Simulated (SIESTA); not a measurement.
The system is CsAuBr3.

```
CELL_PARAMETERS angstrom
-3.87960 3.87960 5.65395
3.87960 -3.87960 5.65395
3.87960 3.87960 -5.65395
ATOMIC_POSITIONS crystal
Au 0.50000 0.50000 0.00000
Au 0.00000 0.00000 0.00000
Cs 0.25000 0.75000 0.50000
Cs 0.75000 0.25000 0.50000
Br 0.28780 0.28780 0.00000
Br 0.71220 0.71220 0.00000
Br 0.77800 0.22200 0.00000
Br 0.77800 0.77800 0.55600
Br 0.22200 0.77800 0.00000
Br 0.22200 0.22200 0.44400
```

Base run:

| Item | Value |
| --- | --- |
| Program | SIESTA 5.4.2 |
| Functional | LDA |
| Potentials or basis | PseudoDojo 0.4 standard (LDA files) |
| Basis | DZP (energy shift 0.003 Ry; two zetas on semicore shells; d shell added on Cs) |
| Grid cutoff | 800 Ry |
| Energy shift | 0.003 Ry |
| k mesh | 5 × 5 × 5 |
| Occupations | fermi-dirac, width 0.05 eV |
| Spin | no spin polarisation |

Its results: band gap on the k mesh 0.87 eV, direct; pressure -0.4 GPa; largest force 0.797 eV/Å.

Question: The run is repeated on the same cell with these changes: functional from LDA to PBEsol; potentials or basis from PseudoDojo 0.4 standard (LDA files) to PseudoDojo 0.4 standard (PBEsol files). What comes out?

Answer: Band gap on the k mesh 0.87 eV, direct; pressure 1.2 GPa; largest force 0.905 eV/Å.

Caveats: short orbitals over semicore shells can move pressures by several GPa; spin-orbit coupling is left out, which moves the levels of the heavy elements; the basis of atomic orbitals isn't converged, which shifts pressures, moduli and gaps.

A k mesh can miss the band edges.

Not every run made on this cell is shown here.

Wall times with 10 atoms in the input: LDA band structure, 1.8 min; PBEsol band structure, 2 min. They ran on one thread of Intel Xeon 6975P-C (Granite Rapids). Launch command: `siesta < CsAuBr3.fdf > CsAuBr3.out 2>&1`. This isn't a like-for-like benchmark. The hosts were shared with other jobs.
